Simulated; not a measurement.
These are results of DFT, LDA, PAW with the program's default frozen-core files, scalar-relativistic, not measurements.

Each compound is held at the geometry listed; prototypes and MP cells needn't be known phases (conventional cell, sites, settings):

Li3Hg: Fm-3m, a = 6.56 Å, b = 6.56 Å, c = 6.56 Å, α = 90.00°, β = 90.00°, γ = 90.00°; Li 8c (0.250 0.750 0.750), Li 4b (0.500 0.000 0.000), Hg 4a (0.000 0.000 0.000); COD 1539517, reported, may be off; 10×10×10 k mesh, smearing 0.08 eV, no spin
Li3Sb: Fm-3m, a = 6.56 Å, b = 6.56 Å, c = 6.56 Å, α = 90.00°, β = 90.00°, γ = 90.00°; Li 4b (0.500 0.000 0.000), Li 8c (0.250 0.750 0.750), Sb 4a (0.000 0.000 0.000); COD 1011380, reported, may be off; 11×11×11 k mesh, smearing 0.08 eV, no spin

Semilocal functionals give too small gaps and can close them; gaps under 0.4 eV may also close off the mesh.

No spin–orbit coupling, which matters for the heavy atoms here.

(1) Order by the Bader charge on Li, lowest value first.
A. Li3Sb (Fm-3m, site c)
B. Li3Hg (Fm-3m, site b)
C. Li3Sb (Fm-3m, site b)
D. Li3Hg (Fm-3m, site c)

Results:

(1) B (+0.80 e), D (+0.81 e), A (+0.82 e), C (+0.84 e).

Cost: of two timed runs behind this (inputs of 4 atoms), the shorter needed 19 s of wall time and the longer 20 s, on one thread of Intel Xeon 6975P-C (Granite Rapids). The hosts were shared, so the times are rough. The program was a development build.
